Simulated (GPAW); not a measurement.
The system is HfS2.

```
Hf S
1.0
     3.63966    0.00000    0.00000
    -1.81983    3.15204    0.00000
     0.00000    0.00000    6.05556
Hf S
1 2
Direct
  0.00000 0.00000 0.00000
  0.33333 0.66667 0.23605
  0.66667 0.33333 0.76395
```

The cell is a database's computed one.

Base run:

```yaml
Program: GPAW 26.7.0
Functional: OLYP
Potentials_or_basis: PAW data sets generated in the run's folder for this functional
Cutoff: 600 eV
Basis: pw
k_mesh: 6 × 6 × 3
Occupations: fermi-dirac, width 0.05 eV
Spin: spin-orbit coupling, no magnetisation
```

Its results: band gap on the k mesh 1.32 eV, indirect (least direct gap 2.03 eV); pressure 3.3 GPa; largest force 0.021 eV/Å.

**Question.** The run is repeated on the same cell with these changes: functional from OLYP to BLYP. What comes out?

**Answer.** Band gap on the k mesh 1.21 eV, indirect (least direct gap 1.89 eV); pressure 5.4 GPa; largest force 0.403 eV/Å.

Caveats: spin-orbit coupling was added after a scalar SCF, so levels and gaps hold it while energy, forces, pressure and moments don't; this program's spin-orbit splittings come out too wide for heavy elements; this functional lacks dispersion, which binds the layers, so the pressure and a relaxed spacing across them are unreliable.

A k mesh can miss the band edges.

Wall-clock times with 3 atoms in the input: BLYP band structure, 52 s; OLYP band structure, 57 s. They ran on one thread of AMD EPYC 9R14 (Zen 4). This isn't a like-for-like benchmark. The hosts were shared with other jobs.
